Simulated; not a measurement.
# PbO (Litharge) (P4/nmm): notebook

The runs below take PbO (Litharge) through band structure, with PBEsol.

All numbers are computed with an electronic-structure code; they aren't measurements. Logs are shortened: lines on timing, memory, paths and dates and some standing lists are left out, and cuts for length are marked.

**The experiment to reproduce.**

“X-ray spectroscopic study of amorphous and polycrystalline PbO films, α-PbO, and β-PbO for direct conversion imaging”, 2017, pmc:5640621 reports, for a powder of PbO at 300 K: band gap 1.9 ± 0.2 eV.

The results are compared with them further down.

## Step 1: The structure

The structure is tetragonal, space group P4/nmm (No. 129). Conventional cell: a = 3.990 Å, b = 3.990 Å, c = 5.010 Å, α = 90.00°, β = 90.00°, γ = 90.00°. Pb (site symmetry 4mm) is surrounded by 4 O at 2.33 Å. Around O (site symmetry -4m2) lie 4 Pb at 2.33 Å.

## Step 2: Band structure, PBEsol

The input, input.yaml:

```yaml
crystal:
  lattice:
    - [3.99, 0.0, 0.0]
    - [0.0, 3.99, 0.0]
    - [0.0, 0.0, 5.01]
  atoms:
    - { symbol: Pb, position: [0.5, 0.0, 0.76] }
    - { symbol: Pb, position: [0.0, 0.5, 0.24] }
    - { symbol: O, position: [0.5, 0.5, 0.0] }
    - { symbol: O, position: [0.0, 0.0, 0.0] }
kpoints:
  mp_grid: { grid: [7, 7, 6] }
  band_path:
    path:
      - [0.0, 0.0, 0.0]
      - [0.0, 0.5, 0.0]
      - [0.5, 0.5, 0.0]
      - [0.0, 0.0, 0.0]
      - [0.0, 0.0, 0.5]
      - [0.0, 0.5, 0.5]
      - [0.5, 0.5, 0.5]
      - [0.0, 0.0, 0.5]
    npoints: 12
scf:
  occupations: { method: fermi_dirac, width: 0.05 }
hamiltonian:
  xc: pbesol
  pseudopotentials: { kind: all_electron, lapw: { basis_error: 0.002 } }
output:
  forces: true
  stress: true
  eigenvalues: true
```

Potentials or basis: all-electron LAPW, scalar-relativistic.

Command:

```sh
$ dft run input.yaml --threads 2 --pin off --max-ram 8192MiB --backend cpu --events-out ev --progress --plain --runs-dir out
```

Output:

```text
Warning: RAYON_NUM_THREADS=2 ignored (pool sized by the plan → 2); use --threads N
LAPW: plane waves up to 8.780 Å⁻¹, error target 2.0e-3 eV per atom; small_component_spin mean_spin; O in spheres of 1.024 Å, 8 of its electrons in bands, Dirac shells []; Pb in spheres of 1.306 Å, 46 of its electrons in bands, Dirac shells [] (how accurate: hamiltonian.pseudopotentials.lapw.basis_error, Limitations)
Engine: dft, aarch64-unknown-linux-gnu
Pseudopotentials: kind: all_electron
Pseudopotential: Pb, LAPW, valence charge 46, lapw/all_electron/scalar/gaussian/Pb, Koelling and Harmon's equation, gaussian nucleus
Pseudopotential: O, LAPW, valence charge 8, lapw/all_electron/scalar/gaussian/O, Koelling and Harmon's equation, gaussian nucleus
Functional definition: PBEsol
  exchange = pbesol_x
  correlation = pbesol_c
Crystal: 4 atoms, lattice volume = 79.760 Å³
Basis set: ecut = 293.731085206262 eV, 911 PW (Γ), exchange–correlation at level 2
Bands: 65, of which v1, the nominal top of the filled ones, is band 54 counted from 1 (53 counted from 0)
Symmetry: 16 space group operations
Space group: P4/nmm (ITA 129), of the structure as read, at distance tolerance 4.3e-5 Å
k-points: 40 of 294
Non-local potential: Pb, projectors of the file, none
Non-local potential: O, projectors of the file, none
Initial density: superposition of atomic densities (chi_scale 0.1, normalization cell, long waves kept (reshape's long-wave potential 0.19 eV rms))
Initial wavefunctions: plane waves of lowest kinetic energy (no species holds an atomic orbital)
Functional: x = pbesol(κ = 0.804, μ = 0.12345679012345678), c = pbesol(β = 0.046)
iter 1 solved again at ethr=8.80e-3 eV; its pass at ethr=1.00e-1 eV (dr2=9.50e0 eV) is discarded
SCF iter   1: F=—  HF=-1139917.542614 eV  |F-HF|=—  |Δ(HF+E_count)|=         —  Δρ=8.26e-2  dr2=9.50e0  ethr=8.80e-3  ⟨swp⟩=2.0  Hψ=15232  notcnv=0
preconditioner: auto → Resta (q_TF=auto, 2.870 Å⁻¹)  ε∞=2.8  [insulator: Δε(μ)=3.054 eV  Ē_g=19.599 eV  σ=0.050 eV  W_gap=1.00  n_scr=28 (ndim 8)  ℏωp=26.3 eV  f_vac=0.250  D(μ)=0.00/eV (n_scr^D=0)  ε∞_Penn≈2.8]
SCF iter   2: F=—  HF=-1139914.474521 eV  |F-HF|=—  |Δ(HF+E_count)|=    3.07e0  Δρ=2.94e-2  dr2=9.50e-1  ethr=8.79e-3  ⟨swp⟩=3.0  Hψ=7302  notcnv=0
SCF iter   3: F=—  HF=-1139913.367619 eV  |F-HF|=—  |Δ(HF+E_count)|=    1.11e0  Δρ=2.14e-2  dr2=6.34e-1  ethr=8.79e-4  ⟨swp⟩=3.0  Hψ=8258  notcnv=0
SCF iter   4: F=—  HF=-1139913.342903 eV  |F-HF|=—  |Δ(HF+E_count)|=         —  Δρ=1.35e-2  dr2=3.14e-1  ethr=5.87e-4  ⟨swp⟩=3.0  Hψ=8026  notcnv=0
the basis was enlarged: its passes take 310.7 KiB over the memory plan, 2 of 2 planned eigensolver slots
SCF iter   5: F=—  HF=-1139913.281490 eV  |F-HF|=—  |Δ(HF+E_count)|=   6.14e-2  Δρ=8.46e-3  dr2=1.15e-1  ethr=2.91e-4  ⟨swp⟩=2.0  Hψ=7042  notcnv=0
iter 6 solved again at ethr=2.72e-6 eV; its pass at ethr=1.06e-4 eV (dr2=2.94e-3 eV) is discarded
SCF iter   6: F=—  HF=-1139913.241879 eV  |F-HF|=—  |Δ(HF+E_count)|=   3.96e-2  Δρ=1.37e-3  dr2=2.93e-3  ethr=2.72e-6  ⟨swp⟩=2.0  Hψ=13137  notcnv=0
SCF iter   7: F=—  HF=-1139913.240480 eV  |F-HF|=—  |Δ(HF+E_count)|=   1.40e-3  Δρ=1.94e-4  dr2=4.80e-5  ethr=2.72e-6  ⟨swp⟩=2.4  Hψ=7460  notcnv=0
SCF iter   8: F=—  HF=-1139913.240503 eV  |F-HF|=—  |Δ(HF+E_count)|=   2.29e-5  Δρ=1.10e-4  dr2=1.77e-5  ethr=4.45e-8  ⟨swp⟩=3.0  Hψ=7723  notcnv=0
SCF iter   9: F=—  HF=-1139913.240506 eV  |F-HF|=—  |Δ(HF+E_count)|=   3.29e-6  Δρ=2.53e-5  dr2=1.04e-6  ethr=1.64e-8  ⟨swp⟩=3.0  Hψ=7523  notcnv=0
SCF iter  10: F=—  HF=-1139913.240507 eV  |F-HF|=—  |Δ(HF+E_count)|=   9.66e-7  Δρ=8.54e-6  dr2=1.20e-7  ethr=9.64e-10  ⟨swp⟩=3.0  Hψ=7720  notcnv=0
SCF iter  11: F=-1139913.240507 eV  HF=-1139913.240507 eV  |F-HF|=2.33e-10  |Δ(HF+E_count)|=   7.94e-8  Δρ=1.23e-6  dr2=2.14e-9  ethr=1.12e-10  ⟨swp⟩=3.0  Hψ=7710  notcnv=0
SCF 1 converged in 11 iterations: F = -1139913.240507 eV  dr2 = 2.14e-9
NSCF: frozen V_eff on 85 k-points
SCF converged after 11 iterations
Free energy (F): -1139913.240507 eV
Harris-Foulkes:  -1139913.240507 eV  (|F-HF|=2.33e-10)
Internal energy: -1139913.240507 eV  (E = F + TS)
E sigma→0 (E₀):  -1139913.240507 eV
Entropy (-TS):   -0.000000 eV (-0.000 meV/atom)
Fermi energy:    12.569993 eV
--- Per-component energies (eV) ---
  E_band       = -14174.370290
  E_kinetic    = 1313534.918760
  E_xc         = -21306.666650
  E_electrostatic = -2432141.492617  (all electrons and nuclei)
  E_smearing   = -0.000000  (= −TS)
  E_closure    = 0.000000  (closes the sum)
  E_atoms      = -1139890.396477  (free atoms, spherical and without spin; not in F)
  Σ components = -1139913.240507   (vs F -1139913.240507, Δ=0.00e0)
  Basis errors (estimates in eV, not in F): energy 9.1e-4 per atom: plane waves 8.0e-4 (4.7e-4 summed), levels above the bands 9.6e-110, relativity 1.3e-7, radial functions 1.0e-4, core shells 4.2e-8; eigenvalues (radial functions only) 4.8e-5; not estimated: angular momenta, meshes, grids; target (lapw.basis_error) 2.0e-3; muffin-tin radii O 1.024 Å, Pb 1.306 Å
--- Forces (eV/Å), atoms counted from 1 ---
  atom   1  Pb    -0.00000000     0.00000000     0.32627331
  atom   2  Pb    -0.00000000     0.00000000    -0.32627331
  atom   3  O     -0.00000000     0.00000000     0.00000000
  atom   4  O     -0.00000000     0.00000000    -0.00000000
  max |Σ_I F_I| component: 4.51e-17 eV/Å
--- Stress (GPa, compression-positive) ---
       -0.755298       0.000000       0.000000
        0.000000      -0.755298       0.000000
        0.000000       0.000000      -1.136652
  P = ⅓ Tr σ = -0.8824 GPa (-8.824 kbar)
--- Band table (eV; the first three rows and the last of 40) ---
  k-point 0: bands = ["-491.3301", "-491.3301", "-383.9566", "-383.9566", "-383.9495", "-383.9495", "-383.9441", "-383.9441", "-383.9441", "-383.9441", "-383.9418", "-383.9418", "-126.5621", "-126.5621", "-115.6017", "-115.6017", "-115.6017", "-115.6017", "-115.5969", "-115.5969", "-115.5919", "-115.5919", "-115.5907", "-115.5907", "-115.5907", "-115.5907", "-115.5901", "-115.5901", "-68.3622", "-68.3614", "-68.3592", "-68.3592", "-68.3588", "-68.3588", "-6.3119", "-5.7936", "-4.0635", "-4.0635", "-3.9990", "-3.9919", "-3.9125", "-3.8373", "-3.8373", "-3.8345", "-3.8132", "-2.4754", "4.7301", "5.1404", "7.6853", "7.6853", "10.2314", "10.3117", "10.3117", "11.8784", "14.2462", "17.4025", "17.4045", "17.4045", "18.4433", "18.4433", "19.2584", "19.8044", "21.9190", "25.6173", "26.6985"]
  k-point 1: bands = ["-491.3301", "-491.3301", "-383.9566", "-383.9566", "-383.9495", "-383.9495", "-383.9441", "-383.9441", "-383.9441", "-383.9441", "-383.9418", "-383.9418", "-126.5621", "-126.5621", "-115.6017", "-115.6017", "-115.6017", "-115.6017", "-115.5969", "-115.5969", "-115.5919", "-115.5919", "-115.5907", "-115.5907", "-115.5907", "-115.5907", "-115.5901", "-115.5901", "-68.3622", "-68.3615", "-68.3592", "-68.3592", "-68.3588", "-68.3588", "-6.3053", "-5.7891", "-4.0523", "-4.0523", "-4.0010", "-3.9876", "-3.9065", "-3.8509", "-3.8509", "-3.8388", "-3.8192", "-2.4715", "4.0210", "6.0218", "7.7261", "7.7261", "10.2206", "10.3053", "10.3053", "11.7343", "14.0381", "16.7353", "16.7353", "17.1903", "19.2139", "19.2169", "19.2169", "19.9649", "23.1338", "25.6466", "26.5431"]
  k-point 2: bands = ["-491.3301", "-491.3301", "-383.9566", "-383.9566", "-383.9495", "-383.9495", "-383.9441", "-383.9441", "-383.9441", "-383.9441", "-383.9418", "-383.9418", "-126.5621", "-126.5621", "-115.6017", "-115.6017", "-115.6017", "-115.6017", "-115.5969", "-115.5969", "-115.5919", "-115.5919", "-115.5907", "-115.5907", "-115.5907", "-115.5907", "-115.5901", "-115.5901", "-68.3621", "-68.3616", "-68.3591", "-68.3591", "-68.3589", "-68.3589", "-6.2920", "-5.7800", "-4.0237", "-4.0237", "-4.0191", "-3.9615", "-3.8911", "-3.8842", "-3.8842", "-3.8506", "-3.8348", "-2.4640", "3.4380", "7.0330", "7.8109", "7.8109", "10.1992", "10.2906", "10.2906", "11.2816", "13.8424", "16.0341", "16.0341", "16.4401", "20.0654", "20.1416", "20.1416", "20.3286", "25.0086", "25.7129", "25.8252"]
  k-point 39: bands = ["-491.3301", "-491.3301", "-383.9566", "-383.9566", "-383.9495", "-383.9495", "-383.9441", "-383.9441", "-383.9441", "-383.9441", "-383.9418", "-383.9418", "-126.5621", "-126.5621", "-115.6017", "-115.6017", "-115.6017", "-115.6017", "-115.5969", "-115.5969", "-115.5919", "-115.5919", "-115.5907", "-115.5907", "-115.5907", "-115.5907", "-115.5901", "-115.5901", "-68.3618", "-68.3618", "-68.3593", "-68.3593", "-68.3590", "-68.3590", "-5.9720", "-5.9483", "-3.9605", "-3.9350", "-3.9121", "-3.8888", "-3.8845", "-3.8813", "-3.8585", "-3.8578", "-3.0194", "-2.9317", "3.7937", "3.9460", "7.7514", "8.1153", "9.6862", "9.9140", "10.7104", "10.9027", "15.2835", "15.3971", "15.9555", "16.8004", "17.5409", "18.2605", "22.8093", "22.8848", "25.7892", "26.2847", "26.2909"]
```

It took 53 s on 2 threads of Arm Neoverse V1, shared host; peak memory 0.58 GiB.

What came out:

```
Free energy             : -1139913.2405 eV
Pressure                : -0.9 GPa
Largest force           : 0.326 eV/Å
Band gap on the k mesh  : 1.36 eV, indirect (least direct gap 2.30 eV)
Band gap along the path : 1.09 eV, indirect (least direct gap 2.05 eV)
```

Forces on the atoms (eV/Å):
```
Pb   0.000  0.000  0.326
Pb   0.000  0.000 -0.326
O    0.000  0.000  0.000
O    0.000  0.000  0.000
```

Levels at the corners of the path, in eV from the valence-band top:
| point | band 50 | band 51 | band 52 | band 53 | band 54 | band 55 | band 56 | band 57 | band 58 | band 59 |
| --- | --- | --- | --- | --- | --- | --- | --- | --- | --- | --- |
| Γ | -4.20 | -1.66 | -1.58 | -1.58 | -0.01 | 2.36 | 5.52 | 5.52 | 5.52 | 6.56 |
| X | -3.15 | -2.93 | -2.93 | -1.66 | -1.66 | 3.34 | 3.34 | 6.57 | 6.57 | 6.58 |
| M | -3.36 | -1.66 | -1.66 | -0.96 | -0.96 | 1.09 | 1.09 | 5.17 | 5.17 | 7.82 |
| Γ | -4.20 | -1.66 | -1.58 | -1.58 | -0.01 | 2.36 | 5.52 | 5.52 | 5.52 | 6.56 |
| Z | -4.03 | -1.70 | -1.61 | -1.61 | -0.94 | 1.95 | 3.89 | 3.89 | 4.17 | 8.63 |
| R | -3.64 | -2.89 | -2.89 | -0.97 | -0.97 | 3.03 | 3.03 | 6.20 | 6.20 | 7.33 |
| A | -3.85 | -2.27 | -2.27 | -0.96 | -0.96 | 3.37 | 3.37 | 4.70 | 4.70 | 5.69 |
| Z | -4.03 | -1.70 | -1.61 | -1.61 | -0.94 | 1.95 | 3.89 | 3.89 | 4.17 | 8.63 |

Caveat: spin-orbit coupling is left out, which as a rule narrows the gap of such compounds by several tenths of an eV; the mesh misses the band edges, which the band path finds closer together. Expect the measured gap to be larger: semilocal functionals such as PBEsol lack the derivative discontinuity.

## Step 3: Band structure, PBEsol

input.yaml, as its differences from that of step 2:

```diff
@@ -27,3 +27,6 @@
   xc: pbesol
-  pseudopotentials: { kind: all_electron, lapw: { basis_error: 0.002 } }
+  pseudopotentials:
+    kind: all_electron
+    lapw: { basis_error: 0.002 }
+    relativity: none
 output:
```

Potentials or basis: all-electron LAPW, non-relativistic.

Command:

```sh
$ dft run input.yaml --threads 2 --pin off --max-ram 8192MiB --backend cpu --events-out ev --progress --plain --runs-dir out
```

Wall time 51 s (2 threads of Arm Neoverse V1, shared host); peak memory 0.59 GiB.

The run converged. Its results:

```yaml
Free_energy: -1066593.3709 eV
Pressure: -3.2 GPa
Largest_force: 0.037 eV/Å
Band_gap_along_the_path: none (metal or under the smearing width)
```

Forces on the atoms (eV/Å):
```
Pb   0.000  0.000 -0.037
Pb   0.000  0.000  0.037
O    0.000  0.000  0.000
O    0.000  0.000  0.000
```

Stress tensor (GPa, compression positive):
```
-4.15  0.00  0.00
 0.00 -4.15  0.00
 0.00  0.00 -1.36
```

Levels at the corners of the path, in eV from the Fermi level:
```
point  band 50  band 51  band 52  band 53  band 54  band 55  band 56  band 57  band 58  band 59
    Γ    -6.26    -3.75    -3.62    -3.62     0.21     1.46     3.88     3.88     3.91     5.20
    X    -5.13    -5.00    -5.00    -2.89    -2.89     2.94     2.94     4.98     4.98     5.16
    M    -5.27    -3.06    -3.06    -1.78    -1.78    -0.54    -0.54     4.13     4.13     6.38
    Γ    -6.26    -3.75    -3.62    -3.62     0.21     1.46     3.88     3.88     3.91     5.20
    Z    -3.80    -3.63    -3.63    -2.83    -2.58     1.75     2.35     2.35     2.97     6.71
    R    -5.62    -4.97    -4.97    -1.97    -1.97     1.95     1.95     4.73     4.73     6.03
    A    -5.70    -3.07    -3.07    -2.51    -2.51     1.60     1.60     3.21     3.21     4.72
    Z    -3.80    -3.63    -3.63    -2.83    -2.58     1.75     2.35     2.35     2.97     6.71
```

Caveat: relativity is left out, which matters for the heavier elements; spin-orbit coupling is left out, which moves the levels of the heavy elements.

## Step 4: How close it comes

Step 3. Measured gap of PbO: 1.9 eV (300 K; powder; “X-ray spectroscopic study of amorphous and polycrystalline PbO films, α-PbO, and β-PbO for direct conversion imaging”, 2017, pmc:5640621). This calculation gives 0.00 eV (-1.90 eV). So large a miss can be the level of theory's own, or it may mean another phase, state or a wrong row. Spin-orbit coupling on Pb is left out. The value is that of PBEsol, without temperature or zero-point motion. Semilocal functionals fall short of measured gaps as a rule.
